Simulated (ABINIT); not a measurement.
MnPd:

```xyz
2
Lattice="3.1101 0.0000 0.0000 0.0000 3.1101 0.0000 0.0000 0.0000 3.1101" Properties=species:S:1:pos:R:3 pbc="T T T"
Pd    1.5551    1.5551    1.5551
Mn    0.0000    0.0000    0.0000
```

The cell comes from a database or a generator and needn't be the stable form of this composition.

Base run:

| Item | Value |
| --- | --- |
| Program | ABINIT 10.8.3 (patched build) |
| Functional | RPBE |
| Potentials or basis | JTH PAW PBE v2.0 |
| Cutoff | 844 eV |
| k mesh | 7 × 7 × 7 |
| Occupations | fermi-dirac, width 0.05 eV |
| Spin | collinear spin, ferromagnetic start |
| Starting moments | [0.0, 4.0] μB |

Its results: band gap on the k mesh none (metal or under the smearing width); pressure 6.3 GPa; net moment 4.53 μB per cell; site moments Pd +0.39; Mn +3.89 μB.

**Question.** After a change of settings the same cell gave: band gap on the k mesh none (metal or under the smearing width); pressure 2.0 GPa; net moment 4.53 μB per cell; site moments Pd +0.41; Mn +3.86 μB. Which change was it?
A. functional from RPBE to PBEsol
B. functional from RPBE to revPBE
C. functional from RPBE to PBE
D. functional from RPBE to BLYP

**Answer.** C.

PBE binds more tightly than RPBE, so the same cell stands under less pressure.

Caveats: the PAW data sets were made with another functional, which shifts forces and pressure a little (some runs).

Cost: 7 timed runs behind this (inputs of 2 atoms) needed 3 to 4.1 min of wall time each (median 3.1 min), on one thread of Arm Neoverse V1. Among them: PBE band structure, 3.1 min; RPBE band structure, 3.1 min; revPBE band structure, 3.1 min; PBEsol band structure, 3.6 min; BLYP band structure, 4.1 min. The times give a sense of scale, and aren't a controlled comparison. The hosts were shared with other jobs.
